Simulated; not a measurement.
TiNi:

```
Ni Ti
1.0
     2.98807    0.00000    0.00000
     0.00000    2.98807    0.00000
     0.00000    0.00000    2.98807
Ni Ti
1 1
Direct
  0.00000 0.00000 0.00000
  0.50000 0.50000 0.50000
```

The cell comes from a database or a generator and needn't be the stable form of this composition.

| Property | Result |
| --- | --- |
| Program | unnamed code |
| Task | relaxation of cell and atoms |
| Functional | revPBE |
| Potentials or basis | built-in PAW |
| Cutoff | 420 eV (not typed: the program's choice for these potentials) |
| k mesh | 9 × 9 × 9 |
| Occupations | fermi-dirac, width 0.05 eV |
| Spin | collinear spin, ferromagnetic start |
| Starting moments | [1.0, 1.0] μB |

At the start: volume 13.34 Å³/atom.

Question: Where does the relaxation end?

Answer: It ends after 4 steps and the volume is 13.91 Å³/atom (+4.3 %); space group Pm-3m (No. 221, to 0.05 Å); moment 0.00 μB per cell.

Step by step:
```csv
step,energy change (eV),largest force (eV/Å),volume (Å³)
1,0.0000,0.0000,26.68
2,-0.0235,0.0000,27.77
3,-0.0235,0.0000,27.82
4,-0.0238,0.0000,27.82
```

Final structure:
```
Ni Ti
1.0
     3.03011    0.00000    0.00000
     0.00000    3.03011    0.00000
     0.00000    0.00000    3.03011
Ni Ti
1 1
Direct
  0.00000 0.00000 0.00000
  0.50000 0.50000 0.50000
```

Caveat: the plane-wave basis is chosen anew once the cell has moved, so the energies of steps on either side of that aren't comparable; the PAW data sets come from PBE, with cores solved anew for the run's functional, which leaves a small shift of forces and pressure; the starting moments weren't kept.

The revPBE cell relaxation behind this (2 atoms in its input) took 6.3 s (wall time) on 2 threads of Intel Xeon Platinum 8488C (Sapphire Rapids), with a peak memory of 0.39 GiB. The command was `dft run input.yaml --threads 2 --pin off --max-ram 5632MiB --backend cpu --events-out ev --progress --plain --runs-dir out`. The host was shared, so the time is rough. The program was a development build.
